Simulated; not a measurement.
CrI2 (C2/m); total moment held at 5.2 μB.

```xyz
3
Lattice="3.9355 -1.9735 0.0000 3.9355 1.9735 0.0000 -3.4725 0.0000 7.3139" Properties=species:S:1:pos:R:3 pbc="T T T"
Cr    0.0000    0.0000    0.0000
I    -0.5220    0.0000    5.6810
I     4.9204    0.0000    1.6329
```

The geometry is a structure from the Materials Project, held fixed and not relaxed.

Settings: PBEsol, 6×6×3 k mesh, Fermi–Dirac smearing of 0.02 eV. LAPW is all-electron LAPW. Site moments are integrated in spheres about the atoms. Start moments (μB): Cr1 5.2.

Iteration by iteration:

```tsv
iteration	Harris–Foulkes energy less the last (meV)	density residual (eV)	M (μB)	∫|m| (μB)
1	-2.288	1.6e-01	5.2000	5.2003
2	15.404	1.2e-01	5.2000	5.2003
3	-13.877	8.0e-02	5.2000	5.2004
4	3.551	3.3e-03	5.2000	5.2005
5	0.214	4.0e-05	5.2000	5.2007
6	-0.003	1.5e-05	5.2000	5.2007
7	0.001	3.7e-07	5.2000	5.2007
8	0.000	1.5e-07	5.2000	5.2007
9	0.000	2.6e-09	5.2000	5.2007
```

Site moments (μB): Cr1 4.08, I2 0.24, I3 0.24. Cell moment 5.20 μB.

The runs typed with the search for lower states off end where their start leads. Spin–orbit coupling is left out although heavy atoms are present. None of this fixes the real material's magnetic order: only patterns that fit the cell were computed, at zero temperature, with a functional that can overstate moments.

Cost: the run behind this (3 atoms in its input) took 26 s on 2 threads of Arm Neoverse V2, with a peak memory of 0.62 GiB. The command was `dft run input.yaml --threads 2 --pin off --max-ram 6144MiB --backend cpu --events-out ev --progress --plain --runs-dir out`. The host was shared, and the program was a development build.
